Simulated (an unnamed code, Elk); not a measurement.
# Response properties of SnS₂ (P-3m1)

Conventional cell: a = 3.639 Å, b = 3.639 Å, c = 5.868 Å, α = 90.00°, β = 90.00°, γ = 120.00°. Sn (atom 1) is surrounded by 6 S at 2.56 Å. S (atom 2) has 3 Sn at 2.56 Å as nearest neighbours.

The unnamed code runs use the cell relaxed by PAW under their functional, Elk runs the cell as listed.

Problem. How far does TB-mBJ open the gap? (TB-mBJ, all-electron APW+lo in Elk 11.2.3 with local patches, scalar-relativistic; a = 3.639, c = 5.868 Å; k mesh 12×12×6, Fermi-Dirac smearing of 0.027 eV, RKmax 7.5; semilocal: PBEsol on 12×12×6)

Solution. Kohn-Sham gaps on a k mesh: semilocal gap = 1.33 eV, TB-mBJ gap = 2.19 eV, c = 1.26.

Problem. How stiff is it? (PBEsol, all-electron LAPW in the unnamed code, scalar-relativistic; a = 3.651, c = 6.062 Å; k mesh 6×6×4, strains of ±0.008, fixed occupations, basis error target 0.5 meV/atom)

Solution. Elastic moduli (Hill averages, relaxed ions; θ_D from sound speeds over directions): B = 24.6 GPa, G = 17.3 GPa, C11 = 122 GPa, C33 = 11.5 GPa, C44 = 5.3 GPa, ν = 0.216, θ_D = 174 K.

Problem. How does it vibrate? (PBEsol, all-electron LAPW in the unnamed code, scalar-relativistic; a = 3.651, c = 6.061 Å; k mesh 6×6×4, fixed occupations, basis error target 1 meV/atom; q mesh 2×2×2)

Solution. Harmonic phonons by finite displacements (no LO-TO term; negative means unstable): highest mode = 352 cm⁻¹, lowest at M = 70.3 cm⁻¹, lowest at A = 19.9 cm⁻¹, lowest at L = 70.1 cm⁻¹, lowest optical at Γ = 199 cm⁻¹, highest at Γ = 339 cm⁻¹.

Problem. How does it screen a field? (PBEsol, PAW on the unnamed code's default frozen-core files (fitted under PBE), scalar-relativistic; a = 3.651, c = 6.061 Å; k mesh 6×6×4, fixed occupations, cutoff 420 eV)

Solution. Dielectric response and Born charges by linear response (direction means): ε∞ = 7.47, largest |Z*| = 3.81 e, ε₀ = 14.1.

Known limits: no spin-orbit coupling on heavy atoms (TB-mBJ); the listed cell is idealised, measured hot or off later refinements (TB-mBJ); TB-mBJ has no energy functional, levels alone carry meaning (TB-mBJ); no dispersion correction, so the spacing and stiffness between layers or molecules are poor (moduli, phonons, field response); frozen-core PAW files fitted under PBE, their cores solved anew for the functional of the run (field response); zone-boundary modes aren't tested (field response); field response not resolved by the mesh (field response); semilocal gaps are low, so ε∞ comes out large.

Wall time of the runs, where recorded: PBEsol elastic-constant run in the unnamed code (3 atoms), 3.1 min on 2 threads of Arm Neoverse V2; PBEsol phonon run in the unnamed code (2 runs), 86 s to 15 min each on 2 threads of Intel Xeon Platinum 8175M (Skylake/Cascade Lake). Each time covers all that its run computed. The hosts were shared, and the unnamed code was a development build.
